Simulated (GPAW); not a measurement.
SnP in GPAW: convergence with density grid spacing (A)

SnP:

```
Sn P
1.0
     0.00000    2.77934    2.77934
     2.77934    0.00000    2.77934
     2.77934    2.77934    0.00000
Sn P
1 1
Direct
  0.50000 0.50000 0.50000
  0.00000 0.00000 0.00000
```

The cell comes from a database or a generator and needn't be the stable form of this composition.

- Program: GPAW 26.7.0
- Task: convergence study
- Functional: PBEsol
- Potentials or basis: PAW data sets generated in the run's folder for this functional
- Cutoff: 600 eV
- Basis: pw
- Grid spacing: 0.24 Å
- k mesh: 8 × 8 × 8
- Occupations: fermi-dirac, width 0.05 eV
- Spin: no spin polarisation

These are the settings of the first run; the series varies density grid spacing (A), with any setting tied to it.

Hardware: 1 thread of Arm Neoverse V2, with other jobs on the host.

| density grid spacing (A) | energy less the tightest run, at zero smearing (meV/atom) | SCF cycles | CPU time (s) | peak memory (GiB) |
| --- | --- | --- | --- | --- |
| 0.24 | -0.29 | 9 | 11 | 0.15 |
| 0.2 | -0.14 | 9 | 10 | 0.15 |
| 0.17 | -0.07 | 9 | 15 | 0.15 |
| 0.15 | -0.04 | 9 | 19 | 0.16 |
| 0.13 | -0.02 | 9 | 21 | 0.18 |
| 0.11 | -0.01 | 9 | 33 | 0.2 |
| 0.09 | 0.00 | 9 | 67 | 0.28 |

Against the tightest run, the energy stays within 1 meV/atom from 0.24 on. The tightest run that finished is the yardstick and may itself not be fully converged.
